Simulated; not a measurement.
# GaGeTe (R-3m): relaxation of cell and atoms with LDA

Aim: the relaxation of cell and atoms of GaGeTe with LDA.

Program: an electronic-structure code. These are calculated values, not measurements. Logs are shortened: lines on timing, memory, paths and dates and some standing lists are left out, and cuts for length are marked.

**1. The crystal as given**

It takes space group R-3m (No. 166, trigonal). The conventional cell has a = 4.072 Å, b = 4.072 Å, c = 36.015 Å, α = 90.00°, β = 90.00°, γ = 120.00°. Te (site symmetry 3m) has 3 Ga at 2.67 Å as nearest neighbours. Ge (site symmetry 3m) has 1 Ga at 2.44 Å and 3 Ge at 2.48 Å as nearest neighbours. Around Ga (site symmetry 3m) lie 1 Ge at 2.44 Å and 3 Te at 2.67 Å.

The cell is a database's computed one.

**2. Relaxation of cell and atoms, LDA**

input.yaml reads:

```yaml
crystal:
  lattice:
    - [2.0360825463, 1.1755328062, 12.0049082522]
    - [-2.0360825463, 1.1755328062, 12.0049082522]
    - [0.0, -2.3510656124, 12.0049082522]
  atoms:
    - { symbol: Te, position: [0.88636525, 0.88636525, 0.88636525] }
    - { symbol: Te, position: [0.11363475, 0.11363475, 0.11363475] }
    - { symbol: Ge, position: [0.67776313, 0.67776313, 0.67776313] }
    - { symbol: Ge, position: [0.32223687, 0.32223687, 0.32223687] }
    - { symbol: Ga, position: [0.74540703, 0.74540703, 0.74540703] }
    - { symbol: Ga, position: [0.25459297, 0.25459297, 0.25459297] }
hamiltonian:
  xc: lda
  pseudopotentials: { kind: paw }
kpoints:
  mp_grid: { grid: [8, 8, 8] }
scf:
  occupations: { method: fermi_dirac, width: 0.05 }
output:
  forces: true
  stress: true
  eigenvalues: true
relax:
  f_tol: 0.01
  max_steps: 40
  cell: { stress_tol: 0.05 }
```

Potentials or basis: built-in PAW.

Run with:

```bash
$ dft run input.yaml --threads 2 --pin off --max-ram 5632MiB --backend cpu --events-out ev --progress --plain --runs-dir out
```

The program printed:

```text
Warning: RAYON_NUM_THREADS=2 ignored (pool sized by the plan → 2); use --threads N
basis.fft_grid_basis auto: the FFT boxes are laid along the combinations [[1, 0, -1], [0, 1, -1], [0, 0, 1]] of the cell's own vectors, 4.072, 4.072 and 12.233 Å long. The dense box has 30×30×90 points. Along the cell's own vectors, as sized, it would have 90×90×90, 9.00 times as many. Of the 12 symmetry operations that the crystal satisfies within crystal.symmetry.tolerance (time reversal apart; of a slab, those that keep its plane) the dense box along the cell's own vectors carries 12, and the one as laid loses 8 of those. basis.fft_grid_basis: typed keeps the cell's own vectors: state it where this run's energies or levels are differenced outside the engine with another run's, or held beside a run that keeps those vectors.
Engine: dft, x86_64-unknown-linux-gnu
Pseudopotentials: kind: paw
Pseudopotential: Te, paw, valence charge 16, recommended cutoff 420 eV (normal), Te.paw
Pseudopotential: Ge, paw, valence charge 14, recommended cutoff 420 eV (normal), Ge.paw
Pseudopotential: Ga, paw, valence charge 13, recommended cutoff 420 eV (normal), Ga.paw
Functional definition: SPW92
  exchange = slater_x
  correlation = pw_c
Crystal: 6 atoms, lattice volume = 172.401 Å³
Basis set: ecut = 420 eV, 3383 PW (Γ), FFT grids on a1−a3, a2−a3, a3
Bands: 52, of which v1, the nominal top of the filled ones, is band 43 counted from 1 (42 counted from 0)
Symmetry: 12 space group operations
Space group: R-3m (ITA 166), of the structure as read, at distance tolerance 5.6e-5 Å
k-points: 65 of 512
Non-local potential: Te, projectors of the file, l = 0: 2, l = 1: 2, l = 2: 2, l = 3: 2
Non-local potential: Ge, projectors of the file, l = 0: 2, l = 1: 2, l = 2: 3, l = 3: 1
Non-local potential: Ga, projectors of the file, l = 0: 2, l = 1: 2, l = 2: 3, l = 3: 1
PAW form: soft (Blöchl's): semilocal exchange-correlation on the pseudo side does not see the compensation charge
PAW frozen core: Te, regenerated for the run's functional, and the local potential with it (the file was generated under x = pbe(κ = 0.804, μ = 0.2195149727645171), c = pbe(β = 0.06672455060314922))
PAW frozen core: Ge, regenerated for the run's functional, and the local potential with it (the file was generated under x = pbe(κ = 0.804, μ = 0.2195149727645171), c = pbe(β = 0.06672455060314922))
PAW frozen core: Ga, regenerated for the run's functional, and the local potential with it (the file was generated under x = pbe(κ = 0.804, μ = 0.2195149727645171), c = pbe(β = 0.06672455060314922))
PAW one-centre angular grid: Te, 590 points (default); XC on 64 Gauss nodes
PAW one-centre angular grid: Ge, 590 points (default); XC on 64 Gauss nodes
PAW one-centre angular grid: Ga, 590 points (default); XC on 64 Gauss nodes
Initial density: superposition of atomic densities (neutral atoms: chi_scale 0, normalization atom), corrected by the library's trained network
Initial wavefunctions: pseudopotential atomic-orbital guess
Functional: x = slater, c = lda
SCF iter   1: F=—  HF=-29500.937369 eV  |F-HF|=—  |Δ(HF+E_count)|=         —  Δρ=4.91e-3  dr2=2.34e-2  ethr=1.77e-3  ⟨swp⟩=6.9  Hψ=13460  notcnv=0  defer=12
preconditioner: auto → Resta (q_TF=auto, 2.430 Å⁻¹)  ε∞=3.2  [insulator: Δε(μ)=0.140 eV  Ē_g=12.940 eV  σ=0.050 eV  W_gap=0.60  n_scr=44 (ndim 8)  ℏωp=19.2 eV  f_vac=0.118  D(μ)=0.03/eV (n_scr^D=0)  ε∞_Penn≈3.2]
SCF iter   2: F=—  HF=-29500.928122 eV  |F-HF|=—  |Δ(HF+E_count)|=   9.25e-3  Δρ=2.51e-3  dr2=6.01e-3  ethr=2.72e-5  ⟨swp⟩=2.7  Hψ=6640  notcnv=0  defer=59
SCF iter   3: F=—  HF=-29500.927317 eV  |F-HF|=—  |Δ(HF+E_count)|=   8.05e-4  Δρ=5.27e-4  dr2=3.59e-4  ethr=6.99e-6  ⟨swp⟩=3.0  Hψ=6023  notcnv=0  defer=59
SCF iter   4: F=—  HF=-29500.927214 eV  |F-HF|=—  |Δ(HF+E_count)|=   1.03e-4  Δρ=1.76e-4  dr2=9.81e-5  ethr=4.18e-7  ⟨swp⟩=2.0  Hψ=5384  notcnv=0  defer=59
SCF iter   5: F=—  HF=-29500.927218 eV  |F-HF|=—  |Δ(HF+E_count)|=   3.28e-6  Δρ=6.28e-5  dr2=2.55e-5  ethr=1.14e-7  ⟨swp⟩=3.0  Hψ=5420  notcnv=0  defer=59
SCF iter   6: F=—  HF=-29500.927217 eV  |F-HF|=—  |Δ(HF+E_count)|=   3.43e-7  Δρ=2.22e-5  dr2=1.69e-6  ethr=2.97e-8  ⟨swp⟩=2.1  Hψ=3839  notcnv=0  defer=59
SCF iter   7: F=—  HF=-29500.927218 eV  |F-HF|=—  |Δ(HF+E_count)|=   3.71e-7  Δρ=8.27e-6  dr2=1.59e-7  ethr=1.97e-9  ⟨swp⟩=2.0  Hψ=5384  notcnv=0  defer=59
SCF iter   8: F=-29500.927218 eV  HF=-29500.927218 eV  |F-HF|=2.61e-8  |Δ(HF+E_count)|=   6.04e-9  Δρ=3.84e-6  dr2=1.79e-8  ethr=1.16e-10  ⟨swp⟩=9.7  Hψ=13843  notcnv=0
SCF 1 converged in 8 iterations: F = -29500.927218 eV  dr2 = 1.79e-8
relax step   1: F+E_penalty+E_count = -29500.92721753 eV  Δ(F+E_penalty+E_count) = +0.000e0 eV  max|allowed force component| = 1.313e-1 eV/Å  Δτ_max = 0.0000 Å  P = -2.107 GPa  Ω = 172.401 Å³  (8 SCF iters, dr2 threshold 1.00e-7 eV, accepted)
Crystal: 6 atoms, lattice volume = 159.255 Å³
Basis set: ecut = 420 eV, 3129 PW (Γ), FFT grids on a1−a3, a2−a3, a3
Initial density: handed on by an earlier stage of this run
Initial wavefunctions: those handed on with the density
iter 1 solved again at ethr=1.42e-4 eV; its pass at ethr=3.10e-3 eV (dr2=1.22e-1 eV) is discarded
SCF iter   1: F=—  HF=-29501.019906 eV  |F-HF|=—  |Δ(HF+E_count)|=         —  Δρ=7.96e-3  dr2=1.23e-1  ethr=1.42e-4  ⟨swp⟩=2.0  Hψ=16302  notcnv=0
preconditioner: auto → Resta (q_TF=auto, 2.462 Å⁻¹)  ε∞=3.3  [insulator: Δε(μ)=0.266 eV  Ē_g=13.182 eV  σ=0.050 eV  W_gap=0.76  n_scr=44 (ndim 8)  ℏωp=20.0 eV  f_vac=0.046  D(μ)=0.03/eV (n_scr^D=0)  ε∞_Penn≈3.3]
[... 43 lines left out ...]
iter 1 solved again at ethr=3.13e-7 eV; its pass at ethr=3.10e-3 eV (dr2=2.69e-4 eV) is discarded
SCF iter   1: F=—  HF=-29501.007337 eV  |F-HF|=—  |Δ(HF+E_count)|=         —  Δρ=7.57e-5  dr2=1.91e-6  ethr=3.13e-7  ⟨swp⟩=3.3  Hψ=21186  notcnv=0
preconditioner: auto → Resta (q_TF=auto, 2.463 Å⁻¹)  ε∞=3.3  [insulator: Δε(μ)=0.322 eV  Ē_g=13.106 eV  σ=0.050 eV  W_gap=0.78  n_scr=44 (ndim 8)  ℏωp=20.0 eV  f_vac=0.054  D(μ)=0.08/eV (n_scr^D=0)  ε∞_Penn≈3.3]
SCF iter   2: F=—  HF=-29501.007338 eV  |F-HF|=—  |Δ(HF+E_count)|=   1.22e-6  Δρ=5.61e-5  dr2=1.88e-6  ethr=2.22e-9  ⟨swp⟩=2.0  Hψ=6174  notcnv=0
SCF iter   3: F=—  HF=-29501.007338 eV  |F-HF|=—  |Δ(HF+E_count)|=   6.32e-8  Δρ=1.31e-5  dr2=1.10e-7  ethr=2.19e-9  ⟨swp⟩=2.6  Hψ=5716  notcnv=0
SCF iter   4: F=—  HF=-29501.007338 eV  |F-HF|=—  |Δ(HF+E_count)|=   1.62e-7  Δρ=3.13e-6  dr2=2.35e-8  ethr=1.28e-10  ⟨swp⟩=2.0  Hψ=5525  notcnv=0
SCF iter   5: F=—  HF=-29501.007338 eV  |F-HF|=—  |Δ(HF+E_count)|=   7.04e-9  Δρ=1.22e-6  dr2=1.46e-9  ethr=2.74e-11  ⟨swp⟩=2.1  Hψ=5500  notcnv=0
SCF iter   6: F=—  HF=-29501.007338 eV  |F-HF|=—  |Δ(HF+E_count)|=   1.46e-9  Δρ=4.35e-7  dr2=1.65e-10  ethr=1.70e-12  ⟨swp⟩=2.0  Hψ=5321  notcnv=0
SCF iter   7: F=-29501.007338 eV  HF=-29501.007338 eV  |F-HF|=7.28e-12  |Δ(HF+E_count)|=  1.60e-10  Δρ=6.73e-8  dr2=1.36e-11  ethr=1.00e-12  ⟨swp⟩=5.0  Hψ=11905  notcnv=0
SCF 6 converged in 7 iterations: F = -29501.007338 eV  dr2 = 1.36e-11
relax step   6: F+E_penalty+E_count = -29501.00733816 eV  Δ(F+E_penalty+E_count) = +2.382e-3 eV  max|allowed force component| = 6.321e-3 eV/Å  Δτ_max = 0.0000 Å  P = -0.011 GPa  Ω = 158.840 Å³  stress off target by 1.96e-2 GPa  SCF on the basis re-selected at this cell (its energy is not comparable with the rows above)  (7 SCF iters)
basis re-selected at this cell: Δ(F+E_penalty+E_count) = +2.382e-3 eV, ΔP = -0.002 GPa vs the last step (what re-selecting the basis moved, of the pressure what is left beyond the Pulay correction that the steps carried, after the strain that the cell walked since its last selection, with what the two solves' SCF thresholds leave and, on support functions, any second-order correction that the steps lacked; it is no measure of the basis error at this ecutwfc). The dense FFT grid was sized anew with the basis: this SCF ran on 27×27×80 points, the steps before it on 30×30×90, so part of this shift can come from that change (see relax.cell in the input reference). This SCF's stress stands 1.96e-2 GPa from its target on what of the cell is left free (relax.cell.stress_tol is 5.00e-2 GPa) and its largest allowed force component is 6.32e-3 eV/Å (relax.f_tol is 1.00e-2 eV/Å): within both
SCF converged after 7 iterations
Free energy (F): -29501.007338 eV
Harris-Foulkes:  -29501.007338 eV  (|F-HF|=7.28e-12)
Internal energy: -29501.006456 eV  (E = F + TS)
E sigma→0 (E₀):  -29501.006897 eV
Entropy (-TS):   -0.000882 eV (-0.147 meV/atom)
Fermi energy:    8.229525 eV
--- Per-component energies (eV) ---
  E_band       = -992.866813
  E_kinetic    = 821.018112
  E_local      = -12358.656235  (includes V_loc(G=0)·N_el)
  E_nonlocal   = 1086.034341
  E_hartree    = 6070.817087
  E_xc         = -536.717805
  E_vxc        = -458.359007  (∫ρ·V_xc dr)
  E_paw        = -16726.928095  (= ΣΔE_a)
  E_vpaw       = -2224.538104  (= ΣTr[D̂ρ^β])
  E_aug_tail   = 0.000022  (compensation charges beyond the density's cutoff)
  E_ewald      = -7865.204817
  E_core_change = 8.630935  (= ΣΔE_core)
  E_smearing   = -0.000882  (= −TS)
  E_closure    = 0.000000  (closes the sum)
  Σ components = -29501.007338   (vs F -29501.007338, Δ=0.00e0)
--- Forces (eV/Å), atoms counted from 1 ---
  atom   1  Te     0.00000000    -0.00000000     0.00632102
  atom   2  Te    -0.00000000     0.00000000    -0.00632102
  atom   3  Ge     0.00000000     0.00000000    -0.00107178
  atom   4  Ge     0.00000000    -0.00000000     0.00107178
  atom   5  Ga     0.00000000    -0.00000000     0.00056149
  atom   6  Ga    -0.00000000     0.00000000    -0.00056149
  max |Σ_I F_I| component: 1.26e-18 eV/Å
--- Stress (GPa, compression-positive) ---
       -0.006988       0.000000      -0.000000
        0.000000      -0.006988      -0.000000
       -0.000000      -0.000000      -0.019613
  P = ⅓ Tr σ = -0.0112 GPa (-0.112 kbar)
--- Band table (eV; the first three rows and the last of 65) ---
  k-point 0: bands = ["-28.9539", "-28.9539", "-28.9537", "-28.9537", "-28.8995", "-28.8995", "-28.8980", "-28.8980", "-28.8804", "-28.8799", "-16.7602", "-16.7602", "-16.6902", "-16.6902", "-16.6395", "-16.6108", "-16.5167", "-16.5167", "-16.4899", "-16.4899", "-7.3510", "-7.3510", "-7.3507", "-7.3507", "-7.3504", "-7.3395", "-7.2899", "-7.2899", "-7.2896", "-7.2896", "-5.0160", "-4.6420", "-3.7013", "1.0713", "2.2235", "5.5340", "6.7047", "6.7047", "6.8227", "6.9851", "6.9851", "7.3801", "7.3801", "8.5459", "9.5277", "9.6938", "10.7008", "10.7008", "11.7201", "11.7201", "12.0493", "12.0493"]
  k-point 1: bands = ["-28.9539", "-28.9537", "-28.9533", "-28.9531", "-28.8996", "-28.8995", "-28.8982", "-28.8980", "-28.8800", "-28.8796", "-16.7656", "-16.7627", "-16.6851", "-16.6801", "-16.6428", "-16.6065", "-16.5280", "-16.5259", "-16.4845", "-16.4815", "-7.3670", "-7.3652", "-7.3477", "-7.3475", "-7.3415", "-7.3328", "-7.2931", "-7.2929", "-7.2902", "-7.2898", "-4.8540", "-4.4904", "-3.5370", "1.0709", "2.3289", "4.8600", "5.4497", "5.6623", "6.3991", "6.6483", "6.7074", "7.1493", "7.2495", "9.5343", "9.9036", "10.2766", "10.5581", "11.0953", "11.6736", "11.9464", "12.0087", "12.7093"]
  k-point 2: bands = ["-28.9539", "-28.9537", "-28.9517", "-28.9516", "-28.9000", "-28.8997", "-28.8988", "-28.8980", "-28.8791", "-28.8788", "-16.7742", "-16.7632", "-16.6826", "-16.6596", "-16.6527", "-16.5906", "-16.5464", "-16.5360", "-16.4828", "-16.4704", "-7.3926", "-7.3910", "-7.3403", "-7.3400", "-7.3332", "-7.3256", "-7.2991", "-7.2989", "-7.2903", "-7.2900", "-4.4012", "-4.0736", "-3.0634", "0.8801", "2.3478", "3.2485", "4.1400", "4.3922", "5.8512", "6.0217", "6.2655", "6.6716", "7.1780", "9.0659", "9.4951", "9.9667", "10.5504", "11.5349", "12.2582", "12.7230", "12.7368", "13.4458"]
  k-point 64: bands = ["-28.9539", "-28.9539", "-28.9538", "-28.9538", "-28.8995", "-28.8995", "-28.8979", "-28.8979", "-28.8804", "-28.8799", "-16.7602", "-16.7602", "-16.6902", "-16.6902", "-16.6394", "-16.6108", "-16.5167", "-16.5167", "-16.4899", "-16.4899", "-7.3509", "-7.3509", "-7.3508", "-7.3508", "-7.3505", "-7.3393", "-7.2899", "-7.2899", "-7.2896", "-7.2896", "-4.9476", "-4.7558", "-3.6330", "0.7329", "3.1471", "4.2515", "6.7823", "6.7823", "6.8609", "6.8609", "7.4318", "7.4318", "8.2935", "8.3393", "8.8967", "9.6378", "10.7344", "10.7344", "11.5655", "11.5655", "12.1416", "12.1416"]
--- Relaxed structure (5 steps of the walk, 5 accepted, 1 SCFs on fresh bases) ---
  F+E_penalty+E_count = -29501.00733816 eV   max|allowed force component| = 6.321e-3 eV/Å   (the final SCF, on the basis selected at the relaxed cell)
  cell:  # Å, volume = 158.8401 Å³
    - [2.0067366166403144, 1.1585899258099663, 11.386464139972933]
    - [-2.0067366166403144, 1.1585899258099663, 11.386464139972933]
    - [8.550771444129126e-34, -2.3171798516199327, 11.386464139972933]
  atoms:
    - { symbol: Te, position: [0.8811908908074358, 0.8811908908074358, 0.8811908908074358] }
    - { symbol: Te, position: [0.11880910919256392, 0.11880910919256392, 0.11880910919256392] }
    - { symbol: Ge, position: [0.6782433954902602, 0.6782433954902602, 0.6782433954902602] }
    - { symbol: Ge, position: [0.32175660450973964, 0.32175660450973964, 0.32175660450973964] }
    - { symbol: Ga, position: [0.7486917426685207, 0.7486917426685207, 0.7486917426685207] }
    - { symbol: Ga, position: [0.25130825733147916, 0.25130825733147916, 0.25130825733147916] }
```

Wall time 92 s (2 threads of AMD EPYC 7R43 (Zen 3), shared host); peak memory 0.8 GiB.

What came out:

- Free energy: -29501.0073 eV
- Relaxed volume: 26.47 Å³/atom
- Relaxed cell: a = 11.620 Å, b = 11.620 Å, c = 11.620 Å, α = 19.89°, β = 19.89°, γ = 19.89°
- Space group after relaxing (to 0.05 Å): R-3m (No. 166)
- Energy gained by relaxing: 13.4 meV/atom
- Ionic steps: 6
- Pressure after relaxing: 0.0 GPa
- Largest force after relaxing: 0.006 eV/Å
- Band gap on the k mesh: none (metal or under the smearing width)

Forces on the atoms (eV/Å):
```
Te   0.000  0.000  0.006
Te   0.000  0.000 -0.006
Ge   0.000  0.000 -0.001
Ge   0.000  0.000  0.001
Ga   0.000  0.000  0.001
Ga   0.000  0.000 -0.001
```

The path:
```csv
step,energy change (eV),largest force (eV/Å),volume (Å³)
1,0.0000,0.1313,172.40
2,-0.0673,0.1664,159.26
3,-0.0817,0.0035,158.60
4,-0.0824,0.0214,158.99
5,-0.0825,0.0063,158.84
6,-0.0801,0.0063,158.84
```

Final structure:
```
Te Ge Ga
1.0
     2.00674    1.15859   11.38646
    -2.00674    1.15859   11.38646
     0.00000   -2.31718   11.38646
Te Ge Ga
2 2 2
Direct
  0.88119 0.88119 0.88119
  0.11881 0.11881 0.11881
  0.67824 0.67824 0.67824
  0.32176 0.32176 0.32176
  0.74869 0.74869 0.74869
  0.25131 0.25131 0.25131
```

Caveat: the plane-wave basis is chosen anew once the cell has moved, so the energies of steps on either side of that aren't comparable; the PAW data sets come from PBE, with cores solved anew for the run's functional, which leaves a small shift of forces and pressure. Spin-orbit coupling is left out, which matters for the levels of Te.
